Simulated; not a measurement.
## HgTe: the effect of functional

HgTe:

```
Hg Te
1.0
    -3.06577    3.06577    1.56974
     3.06577   -3.06577    1.56974
     3.06577    3.06577   -1.56974
Hg Te
1 1
Cartesian
  0.0000 3.0658 0.7849
  0.0000 0.0000 0.0000
```

Measurements of this composition are mostly on another form, of space group No. 216.

The cell isn't the ideal one: volume scaled by 1.02.

Alike in all runs:

- Program: an electronic-structure code
- Task: single point
- Potentials or basis: all-electron LAPW, scalar-relativistic
- Cutoff: 204 eV (chosen from the basis error)
- Basis error allowed: 0.001 eV/atom
- k mesh: 10 × 10 × 10
- Occupations: fermi-dirac, width 0.05 eV
- Spin: no spin polarisation

```csv
functional,pressure (GPa)
LDA,?
PBEsol,-4.0
r2SCAN,-1.9
```

Q: What does the run with functional LDA give?

A: Pressure -5.5 GPa.

Time and hardware: 3 timed runs behind this (inputs of 2 atoms) took 57 to 69 s of wall time each, on one thread of Arm Neoverse V2. The hosts were shared with other jobs. The program was a development build.
